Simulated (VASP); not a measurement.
# AlGaN$_{2}$ (strained database structure): a PBE single-point calculation in VASP

INCAR

```
NBANDS = 21
PREC = Accurate
GGA = PE
IBRION = -1
SIGMA = 0.02
LREAL = .FALSE.
EDIFF = 1E-7
ISMEAR = -1
ISIF = 2
LASPH = .TRUE.
LCHARG = .FALSE.
NELM = 120
LWAVE = .FALSE.
NSW = 0
ENCUT = 520
```

KPOINTS

```
KPOINTS created by Atomic Simulation Environment
0
Gamma
8 8 6
0 0 0
```

KPOINTS_OPT

```
special points
6
Reciprocal
0.0000000000 0.0000000000 0.0000000000 1
0.0000000000 0.5000000000 0.0000000000 1
0.5000000000 0.5000000000 0.0000000000 1
0.0000000000 0.0000000000 0.5000000000 1
0.0000000000 0.5000000000 0.5000000000 1
0.5000000000 0.5000000000 0.5000000000 1
```

POSCAR

```
Al Ga N
 1.0000000000000000
     3.1864878604000002    0.0000000000000000    0.0000000000000000
     0.0000000000000000    3.1864878604000002    0.0000000000000000
     0.0000000000000000    0.0000000000000000    4.4903888321999998
 Al  Ga  N
   1   1   2
Cartesian
  1.5932439302000001  1.5932439302000001  2.2451944161000004
  0.0000000000000000  0.0000000000000000  0.0000000000000000
  1.5932439302000001  0.0000000000000000  3.3188139051004417
  0.0000000000000000  1.5932439302000001  1.1715749270995590
```

VASP ran with the recommended PBE PAW datasets (26 valence electrons in the cell).

Command

```
mpirun -np 1 vasp_std
```

OSZICAR

```
N       E                     dE             d eps       ncg     rms          rms(c)
DAV:   1     0.176807596053E+03    0.17681E+03   -0.12887E+04  2760   0.178E+03
DAV:   2    -0.922484456813E+01   -0.18603E+03   -0.17415E+03  2769   0.412E+02
DAV:   3    -0.307039865909E+02   -0.21479E+02   -0.21211E+02  2963   0.110E+02
DAV:   4    -0.313212029909E+02   -0.61722E+00   -0.61623E+00  3045   0.202E+01
DAV:   5    -0.313338106995E+02   -0.12608E-01   -0.12606E-01  2946   0.275E+00    0.114E+01
DAV:   6    -0.269418108032E+02    0.43920E+01   -0.14181E+01  3907   0.480E+01    0.378E+00
DAV:   7    -0.270006078593E+02   -0.58797E-01   -0.10481E+00  2615   0.877E+00    0.274E+00
DAV:   8    -0.270020770987E+02   -0.14692E-02   -0.19226E-01  3350   0.480E+00    0.125E+00
DAV:   9    -0.269835137520E+02    0.18563E-01   -0.48011E-02  3561   0.330E+00    0.464E-01
DAV:  10    -0.269834603811E+02    0.53371E-04   -0.70863E-03  2906   0.582E-01    0.995E-02
DAV:  11    -0.269836508733E+02   -0.19049E-03   -0.45719E-04  3508   0.267E-01    0.296E-02
DAV:  12    -0.269836630989E+02   -0.12226E-04   -0.52633E-05  3250   0.867E-02    0.161E-02
DAV:  13    -0.269836659971E+02   -0.28982E-05   -0.67226E-06  3086   0.225E-02    0.674E-03
DAV:  14    -0.269836659344E+02    0.62652E-07   -0.69463E-07  3254   0.583E-03
   1 F= -.26983666E+02 E0= -.26983666E+02  d E =-.304242E-12
       N       E                     dE             ncg
DAV:   1     0.336367143670E+04   -0.37510E+04      291
DAV:   2     0.236765160887E+04   -0.99602E+03      267
DAV:   3     0.225436279338E+04   -0.11329E+03      292
DAV:   4     0.225097260240E+04   -0.33902E+01      308
DAV:   5     0.225089467348E+04   -0.77929E-01      309
DAV:   6     0.225089257297E+04   -0.21005E-02      351
DAV:   7     0.225089253911E+04   -0.33861E-04      335
DAV:   8     0.225089253657E+04   -0.25376E-05      343
DAV:   9     0.225089253656E+04   -0.10536E-07      218
```

From OUTCAR

```
k-points           NKPTS =     60   k-points in BZ     NKDIM =     60   number of bands    NBANDS=     21

   NELECT =      26.0000    total number of electrons

   dimension x,y,z NGX =    24 NGY =   24 NGZ =   36
   dimension x,y,z NGXF=    48 NGYF=   48 NGZF=   72

  energy-cutoff  :      520.00
  volume of cell :       45.59
      direct lattice vectors                 reciprocal lattice vectors
     3.186487860  0.000000000  0.000000000     0.313825140  0.000000000  0.000000000
     0.000000000  3.186487860  0.000000000     0.000000000  0.313825140  0.000000000
     0.000000000  0.000000000  4.490388832     0.000000000  0.000000000  0.222697864

 k-points in reciprocal lattice and weights: KPOINTS created by Atomic Simulation Env
   0.00000000  0.00000000  0.00000000       0.003
   0.12500000  0.00000000  0.00000000       0.010
   0.25000000  0.00000000  0.00000000       0.010
   0.37500000  0.00000000  0.00000000       0.010
   0.50000000  0.00000000  0.00000000       0.005
   0.12500000  0.12500000  0.00000000       0.010
   0.25000000  0.12500000  0.00000000       0.021
   0.37500000  0.12500000  0.00000000       0.021
   ...

 E-fermi :   5.6914

 k-point     1 :       0.0000    0.0000    0.0000
  band No.  band energies     occupation
      1      -9.9821      2.00000
      2      -8.7365      2.00000
      3      -7.7754      2.00000
      4      -7.7754      2.00000
      5      -7.7302      2.00000
      6      -7.6007      2.00000
      7      -6.4694      2.00000
      8      -0.1675      2.00000
      9       2.9943      2.00000
     10       2.9943      2.00000
     11       5.0123      2.00000
     12       5.2115      2.00000
     13       5.2115      2.00000
     14       7.7398      0.00000
     15       8.7493      0.00000
     16      12.5983      0.00000
     17      16.1456      0.00000
     18      16.1456      0.00000
     19      16.2478      0.00000
     20      17.5059      0.00000
     21      19.6247      0.00000

 k-point     2 :       0.1250    0.0000    0.0000
  band No.  band energies     occupation
      1      -9.8588      2.00000
      2      -8.7355      2.00000
      3      -7.7791      2.00000
      4      -7.7732      2.00000
      5      -7.7096      2.00000
      6      -7.6103      2.00000
      7      -6.4228      2.00000
      8      -0.0414      2.00000
      9       2.3611      2.00000
     10       3.1118      2.00000
     11       4.2983      2.00000
     12       4.8792      2.00000
     13       5.1842      2.00000
     14       8.5096      0.00000
     15       9.2885      0.00000
     16      13.0320      0.00000
     17      15.7780      0.00000
     18      16.2812      0.00000
     19      16.4028      0.00000
     20      17.3310      0.00000
     21      19.2284      0.00000

 k-point     3 :       0.2500    0.0000    0.0000
  band No.  band energies     occupation
      1      -9.5352      2.00000
      2      -8.7434      2.00000
      3      -7.7679      2.00000
      4      -7.7597      2.00000
      5      -7.6334      2.00000
      6      -7.6328      2.00000
      7      -6.3752      2.00000
      8       0.2238      2.00000
      9       1.3990      2.00000
     10       2.8318      2.00000
     11       3.4383      2.00000
     12       4.3284      2.00000
     13       5.0770      2.00000
     14       9.6889      0.00000
     15      10.3994      0.00000
     16      13.5828      0.00000
     17      15.3877      0.00000
     18      16.1589      0.00000
     19      16.5816      0.00000
     20      16.8109      0.00000
     21      18.3136      0.00000

 k-point     4 :       0.3750    0.0000    0.0000
  band No.  band energies     occupation
      1      -9.1641      2.00000
      2      -8.7759      2.00000
      3      -7.7624      2.00000
      4      -7.7227      2.00000
      5      -7.6564      2.00000
      6      -7.4090      2.00000
      7      -6.5213      2.00000
      8       0.1235      2.00000
      9       1.3228      2.00000
     10       1.7430      2.00000
     11       3.4320      2.00000
     12       3.8945      2.00000
     13       4.8424      2.00000
     14      10.8961      0.00000
     15      11.6256      0.00000
     16      13.2615      0.00000
     17      14.5610      0.00000
     18      15.4037      0.00000
     19      16.2007      0.00000
     20      16.7571      0.00000
     21      17.4456      0.00000

 k-point     5 :       0.5000    0.0000    0.0000
  band No.  band energies     occupation
      1      -8.9743      2.00000
      2      -8.8220      2.00000
      3      -7.7600      2.00000
      4      -7.7074      2.00000
      5      -7.6659      2.00000
      6      -7.0925      2.00000
      7      -6.8189      2.00000
      8       0.0856      2.00000
      9       0.8787      2.00000
     10       2.4075      2.00000
     11       2.4479      2.00000
     12       4.2574      2.00000
     13       4.5716      2.00000
     14      11.9346      0.00000
     15      12.2270      0.00000
     16      13.0965      0.00000
     17      13.2698      0.00000
     18      15.1466      0.00000
     19      15.9357      0.00000
     20      16.8948      0.00000
     21      16.9539      0.00000

 k-point     6 :       0.1250    0.1250    0.0000
  band No.  band energies     occupation
      1      -9.7407      2.00000
      2      -8.7324      2.00000
      3      -7.7897      2.00000
      4      -7.7584      2.00000
      5      -7.6896      2.00000
      6      -7.6193      2.00000
      7      -6.3785      2.00000
      8       0.0786      2.00000
      9       2.4579      2.00000
     10       2.5245      2.00000
     11       3.9281      2.00000
     12       4.7229      2.00000
     13       4.8463      2.00000
     14       9.0919      0.00000
     15       9.8226      0.00000
     16      13.3625      0.00000
     17      15.2975      0.00000
     18      16.5290      0.00000
     19      16.6841      0.00000
     20      17.1540      0.00000
     21      17.9971      0.00000

 k-point     7 :       0.2500    0.1250    0.0000
  band No.  band energies     occupation
      1      -9.4347      2.00000
      2      -8.7342      2.00000
      3      -7.7846      2.00000
      4      -7.7305      2.00000
      5      -7.6533      2.00000
      6      -7.5937      2.00000
      7      -6.3311      2.00000
      8       0.3162      2.00000
      9       1.5351      2.00000
     10       2.7207      2.00000
     11       2.8747      2.00000
     12       4.2751      2.00000
     13       4.6179      2.00000
     14      10.0171      0.00000
     15      10.8250      0.00000
     16      13.5239      0.00000
     17      15.0503      0.00000
     18      16.3032      0.00000
     19      16.5298      0.00000
     20      16.9854      0.00000
     21      17.3407      0.00000

 k-point     8 :       0.3750    0.1250    0.0000
  band No.  band energies     occupation
      1      -9.0961      2.00000
      2      -8.7567      2.00000
      3      -7.7707      2.00000
      4      -7.7001      2.00000
      5      -7.6736      2.00000
      6      -7.3504      2.00000
      7      -6.4675      2.00000
      8       0.1777      2.00000
      9       1.3609      2.00000
     10       1.8135      2.00000
     11       3.3217      2.00000
     12       3.5342      2.00000
     13       4.3911      2.00000
     14      10.8729      0.00000
     15      11.6479      0.00000
     16      13.1199      0.00000
     17      14.4693      0.00000
     18      15.2777      0.00000
     19      15.9137      0.00000
     20      17.3814      0.00000
     21      17.4967      0.00000

 k-point     9 :       0.5000    0.1250    0.0000
  band No.  band energies     occupation
      1      -8.9337      2.00000
      2      -8.7891      2.00000
      3      -7.7652      2.00000
      4      -7.6865      2.00000
      5      -7.6843      2.00000
      6      -7.0146      2.00000
      7      -6.7628      2.00000
      8       0.1070      2.00000
      9       0.9060      2.00000
     10       2.4935      2.00000
     11       2.5253      2.00000
     12       3.8653      2.00000
     13       4.0635      2.00000
     14      11.5418      0.00000
     15      11.6929      0.00000
     16      13.0208      0.00000
     17      14.0008      0.00000
     18      14.8606      0.00000
     19      15.6398      0.00000
     20      17.3561      0.00000
     21      17.6154      0.00000

 ...

  Total       -0.9051488     -0.9051488     -0.8870742      0.0000000      0.0000000     -0.0000000
  in kB      -31.8069533    -31.8069533    -31.1718121      0.0000000      0.0000000     -0.0000000
  external PRESSURE =     -31.5952396 kB  Pullay stress =       0.0000000 kB

 POSITION                                       TOTAL-FORCE (eV/Angst)
 -----------------------------------------------------------------------------------
      1.59324      1.59324      2.24519        -0.000000      0.000000      0.000000
      0.00000      0.00000      0.00000        -0.000000     -0.000000      0.000000
      1.59324      0.00000      3.31881        -0.000000     -0.000000     -0.108094
      0.00000      1.59324      1.17157         0.000000     -0.000000      0.108094
 -----------------------------------------------------------------------------------
    total drift:                                0.000000      0.000000      0.000000

  FREE ENERGIE OF THE ION-ELECTRON SYSTEM (eV)
  ---------------------------------------------------
  free  energy   TOTEN  =       -26.9836659344 eV

  energy  without entropy=      -26.9836659344  energy(sigma->0) =      -26.98366593
```

```json
{"gap between bands v and c": "2.53 eV", "least direct gap": "2.53 eV", "pressure": "-3.2 GPa", "largest force": "0.11 eV/Å"}
```

Band v is the last that the valence electrons fill when counted band by band, and c is the next.

The run took about 37 s on one core of a shared host (Intel Xeon Platinum 8488C) and held 0.22 GiB at most.
